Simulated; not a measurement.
# MnBi2Te4: the cost of one run

Program: an electronic-structure code. Level of theory: DFT, PAW plane waves, pbe. These are calculated values, not measurements.

### 1 The structure to begin with

The structure is trigonal, space group R-3m (No. 166). The conventional cell has a = 4.334 Å, b = 4.334 Å, c = 40.910 Å, α = 90.00°, β = 90.00°, γ = 120.00°. Mn (site symmetry -3m) has 6 Te at 2.97 Å as nearest neighbours. Around Bi (site symmetry 3m) lie 6 Te at 3.03 to 3.30 Å. Around Te (site symmetry 3m) lie 3 Bi at 3.03 Å. Around Te (site symmetry 3m) lie 3 Mn at 2.97 Å and 3 Bi at 3.30 Å.

Coordinates:

```
CELL_PARAMETERS angstrom
4.33370 2.50206 27.27353
-2.16685 1.25103 13.63677
0.00000 -2.50206 13.63677
ATOMIC_POSITIONS crystal
Mn 0.00000 0.00000 0.00000
Bi 0.21245 0.42490 0.42490
Bi 0.28755 0.57510 0.57510
Te 0.06665 0.13330 0.13330
Te 0.43335 0.86670 0.86670
Te 0.14720 0.29440 0.29440
Te 0.35280 0.70560 0.70560
Mn 0.50000 0.00000 0.00000
Bi 0.71245 0.42490 0.42490
Bi 0.78755 0.57510 0.57510
Te 0.56665 0.13330 0.13330
Te 0.93335 0.86670 0.86670
Te 0.64720 0.29440 0.29440
Te 0.85280 0.70560 0.70560
```

### 2 A run

File input.yaml:

```yaml
crystal:
  lattice:
    - [4.3337, 2.50206286, 27.27353333]
    - [-2.16685, 1.25103143, 13.63676667]
    - [0.0, -2.50206286, 13.63676667]
  atoms:
    - { symbol: Mn, position: [0.0, 0.0, 0.0], spin: 4.5 }
    - { symbol: Bi, position: [0.21245, 0.4249, 0.4249] }
    - { symbol: Bi, position: [0.28755, 0.5751, 0.5751] }
    - { symbol: Te, position: [0.06665, 0.1333, 0.1333] }
    - { symbol: Te, position: [0.43335, 0.8667, 0.8667] }
    - { symbol: Te, position: [0.1472, 0.2944, 0.2944] }
    - { symbol: Te, position: [0.3528, 0.7056, 0.7056] }
    - { symbol: Mn, position: [0.5, 0.0, 0.0], spin: 4.5 }
    - { symbol: Bi, position: [0.71245, 0.4249, 0.4249] }
    - { symbol: Bi, position: [0.78755, 0.5751, 0.5751] }
    - { symbol: Te, position: [0.56665, 0.1333, 0.1333] }
    - { symbol: Te, position: [0.93335, 0.8667, 0.8667] }
    - { symbol: Te, position: [0.6472, 0.2944, 0.2944] }
    - { symbol: Te, position: [0.8528, 0.7056, 0.7056] }
  symmetry: { tolerance: 0.0003 }
hamiltonian:
  xc: pbe
  pseudopotentials: { kind: paw, paw: { folder: soft_1 } }
basis:
  ecutwfc: 420
magnetization:
  spin_polarized: true
scf:
  occupations: { method: fermi_dirac, width: 0.05 }
kpoints:
  mp_grid: { grid: [3, 6, 6], shift: [0, 0, 0] }
output:
  forces: true
  stress: true
  eigenvalues: true
```

Run with:

```sh
> dft run input.yaml --threads 2 --pin off --max-ram 5632MiB --backend cpu --events-out ev --progress --plain --runs-dir out
```

**Question.** How long does this run take on 2 threads of AMD EPYC 9R45 (Zen 5), shared host, and how much memory does it need?

About 69 s, with a peak of 2.8 GiB.
